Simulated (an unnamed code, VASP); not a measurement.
Two plane-wave programs on Na2S

```
CELL_PARAMETERS angstrom
0.00000 3.25103 3.25103
3.25103 0.00000 3.25103
3.25103 3.25103 0.00000
ATOMIC_POSITIONS crystal
Na 0.25000 0.25000 0.25000
Na 0.75000 0.75000 0.75000
S 0.00000 0.00000 0.00000
```

Alike in both runs: functional PBEsol; k mesh 8 × 8 × 8; occupations gaussian, width 0.02 eV; no spin polarisation.

The unnamed code relaxed the structure, and its values are those at the end. VASP's run is a single point on that final structure, the one shown.

|  | VASP | unnamed code |
| --- | --- | --- |
| version | VASP 6.6.1 | unnamed code |
| potentials or method | VASP PAW PBE potentials, release 64 (Na_pv, S) | scalar-relativistic, plane waves, PAW |
| plane-wave cutoff (eV) | 520 | 420 |
| valence electrons in the cell | 20 | 24 |

The unnamed code gave:

| Quantity | Value |
| --- | --- |
| gap on the k mesh at the Fermi level (eV) | 2.43 |
| least direct gap on the mesh (eV) | 2.43 |
| pressure (GPa) | 0.0 |

Task: What did VASP give for the same quantities?

Result: gap on the k mesh at the Fermi level (eV): 2.42; least direct gap on the mesh (eV): 2.42; pressure (GPa): 0.1.

With one functional, cell and mesh, what is left measures potentials, basis and numerics. The two sets of potentials don't hold the same shells in valence.

Caveats: the PAW data sets were made with another functional, which shifts forces and pressure a little (VASP). A k mesh can miss the band edges.
